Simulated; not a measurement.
NaSi$_{2}$N$_{3}$: input and output

input.yaml

```yaml
crystal:
  lattice:
    - [4.70076, 2.731684, 0.0]
    - [4.70076, -2.731684, 0.0]
    - [0.0, 0.0, -4.843749]
  atoms:
    - { symbol: Si, position: [0.019, 0.323, 0.0] }
    - { symbol: Si, position: [0.981, 0.677, 0.5] }
    - { symbol: Si, position: [0.677, 0.981, 0.0] }
    - { symbol: Si, position: [0.323, 0.019, 0.5] }
    - { symbol: "N", position: [0.077, 0.373, 0.627] }
    - { symbol: "N", position: [0.923, 0.627, 0.127] }
    - { symbol: "N", position: [0.627, 0.923, 0.627] }
    - { symbol: "N", position: [0.373, 0.077, 0.127] }
    - { symbol: "N", position: [0.195, 0.805, 0.524] }
    - { symbol: "N", position: [0.805, 0.195, 0.024] }
    - { symbol: Na, position: [0.343, 0.657, 0.025] }
    - { symbol: Na, position: [0.657, 0.343, 0.525] }
  symmetry: { tolerance: 0.0003 }
kpoints:
  mp_grid: { grid: [6, 6, 5], shift: [0, 0, 0] }
  band_path:
    path:
      - [0.0, 0.0, 0.0]
      - [0.5, 0.5, 0.0]
      - [0.66557622, 0.33442378, 0.0]
      - [0.33442378, -0.33442378, 0.0]
      - [0.0, 0.0, 0.0]
      - [0.0, 0.0, -0.5]
      - [0.33442378, -0.33442378, -0.5]
      - [0.66557622, 0.33442378, -0.5]
      - [0.5, 0.5, -0.5]
      - [0.5, 0.5, 0.0]
      - [0.0, 0.0, 0.0]
    npoints: 6
magnetization:
  spin_polarized: false
scf:
  occupations: { method: fermi_dirac }
  lower_state_search: "off"
  max_iter: 200
hamiltonian:
  pseudopotentials: { kind: paw }
  xc: pbe
basis:
  ecutwfc: 420
  fft_grid_basis: typed
output:
  forces: true
  stress: true
  eigenvalues: true
  bader: true
  populations: true
  elf: true
  write_potential: true
  volumetric_format: npy
  dos:
    e_range: [-12, 8]
    de: 0.05
    projected: { site_lists: { "N": ["N"], Na: [Na], Si: [Si] } }
  write_density: true
checkpoint:
  read: saved_state
```

Launched with:

```sh
dft run input.yaml --threads 1 --pin off --max-ram 2560MiB --backend cpu --events-out ev --progress --plain --runs-dir out
```

The run starts from an earlier solution of this cell. 

Parts of the output:

```
SCF iter   1: F=—  Δρ=4.79e-4  dr2=7.56e-5
SCF iter   2: F=—  Δρ=2.45e-4  dr2=2.03e-5
SCF iter   3: F=—  Δρ=6.51e-5  dr2=4.26e-6
SCF iter   4: F=—  Δρ=1.70e-5  dr2=2.44e-7
SCF iter   5: F=-7829.8615 eV  Δρ=5.27e-6  dr2=2.26e-8
Free energy (F): -7829.8615 eV
Harris-Foulkes:  -7829.8615 eV  (|F-HF|=3.78e-8)
Internal energy: -7829.8615 eV  (E = F + TS)
E sigma→0 (E₀):  -7829.8615 eV
Fermi energy:    10.3967 eV
--- Per-component energies (eV) ---
  E_band       = -274.1408
  E_kinetic    = 1245.4489
  E_local      = -3644.3579  (includes V_loc(G=0)·N_el)
  E_nonlocal   = 605.5762
  E_hartree    = 1247.9318
  E_xc         = -675.7024
  E_vxc        = -767.4035  (∫ρ·V_xc dr)
  E_paw        = -3346.0175  (= ΣΔE_a)
  E_vpaw       = -209.2639  (= ΣTr[D̂ρ^β])
  E_aug_tail   = 0.0005  (compensation charges beyond the density's cutoff)
  E_ewald      = -3262.7412
  E_smearing   =  0.0000  (= −TS)
--- Forces (eV/Å), atoms counted from 1 ---
  atom   1  Si    -0.4432     3.6392     2.9161
  atom   2  Si     0.4432    -3.6392     2.9161
  atom   3  Si     0.4432     3.6392     2.9161
  atom   4  Si    -0.4432    -3.6392     2.9161
  atom   5  N     -3.4676     4.3509    -2.7561
  atom   6  N      3.4676    -4.3509    -2.7561
  atom   7  N      3.4676     4.3509    -2.7561
  atom   8  N     -3.4676    -4.3509    -2.7561
  atom   9  N      0.0000     0.9650    -0.4807
  atom  10  N      0.0000    -0.9650    -0.4807
  atom  11  Na     0.0000    -0.0751     0.1608
  atom  12  Na     0.0000     0.0751     0.1608
--- Stress (GPa, compression-positive) ---
       27.1592       0.0000       0.0000
        0.0000      15.7807       0.0000
        0.0000       0.0000       5.8849
  P = ⅓ Tr σ = 16.2749 GPa (162.749 kbar)
--- Löwdin populations: 12 sites ---
  site symbol       q [e]
     0     Si      2.6477
     1     Si      2.6477
     2     Si      2.6477
     3     Si      2.6477
     4      N      6.0226
     5      N      6.0226
     6      N      6.0226
     7      N      6.0226
     8      N      6.1062
     9      N      6.1062
    10     Na      8.2043
    11     Na      8.2043
  spilling = 0.0109 (of n_electrons = 64.0000)
--- Bader charges: 12 sites ---
  site symbol  charge [e]  shift [e]
     0     Si      3.1265     0.0125
     1     Si      3.1265     0.0125
     2     Si      3.1265     0.0125
     3     Si      3.1265     0.0125
     4      N     -2.3741     0.0088
     5      N     -2.3741     0.0088
     6      N     -2.3741     0.0088
     7      N     -2.3741     0.0088
     8      N     -2.3418     0.0078
     9      N     -2.3418     0.0078
    10     Na      0.8370     0.0004
    11     Na      0.8370     0.0004
```

Origin: a database entry at a rescaled volume. Caveats: forces this large suggest misplaced atoms in the database entry; atoms or cell far from equilibrium.

Time and hardware: the run behind this (12 atoms in its input) needed 4.8 min (wall time) on one thread (processor not recorded). The program was a development build.
